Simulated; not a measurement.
**NiPS3: the effect of starting spin order**

The system is NiPS3.

```xyz
10
Lattice="2.9098 -5.0420 0.0000 2.9098 5.0420 0.0000 -1.9263 0.0000 6.6214" Properties=species:S:1:pos:R:3 pbc="T T T"
Ni    2.9098   -1.6827    0.0000
Ni    2.9098    1.6827    0.0000
S     2.8847   -1.7433    5.1036
S     1.0085   -1.7433    1.5178
S     3.8093    0.0000    1.5186
S     0.0840    0.0000    5.1028
S     2.8847    1.7433    5.1036
S     1.0085    1.7433    1.5178
P     3.8895    0.0000    5.5297
P     0.0037    0.0000    1.0917
```

The cell is a database's computed one.

Alike in all runs:

| Property | Result |
| --- | --- |
| Program | unnamed code |
| Task | single point |
| Functional | PBEsol |
| Potentials or basis | built-in PAW |
| Cutoff | 420 eV (not typed: the program's choice for these potentials) |
| k mesh | 6 × 6 × 4 |
| Occupations | fermi-dirac, width 0.05 eV |

```tsv
starting spin order	spin	starting moments	energy over the lowest run (meV/atom)	final net moment (μB)	final largest site moment (μB)
spin off	no spin polarisation	-	?	?	?
afm	collinear spin, antiferromagnetic start	[1.0, -1.0, 0.0, 0.0, 0.0, 0.0, 0.0, 0.0, 0.0, 0.0] μB	0.0	0.00	1.09
ferri	collinear spin, ferrimagnetic start	[1.0, -0.5, 0.0, 0.0, 0.0, 0.0, 0.0, 0.0, 0.0, 0.0] μB	0.0	0.00	1.09
random	collinear spin, random start	[1.08, -1.18, 0.0, 0.0, 0.0, 0.0, 0.0, 0.0, 0.0, 0.0] μB	0.0	0.00	1.09
```

Q: What does the run with starting spin order spin off give?

A: Energy over the lowest run 36.9 meV/atom; final net moment 0.00 μB; final largest site moment 0.00 μB.

Cost: 4 timed runs behind this (PBEsol single point; inputs of 10 atoms) took 9.2 to 45 s of wall time each, on 4 threads of Arm Neoverse V2. Launch command: `dft run input.yaml --threads 4 --pin off --max-ram 11264MiB --backend cpu --events-out ev --progress --plain --runs-dir out`. The hosts were shared with other jobs. The program was a development build.
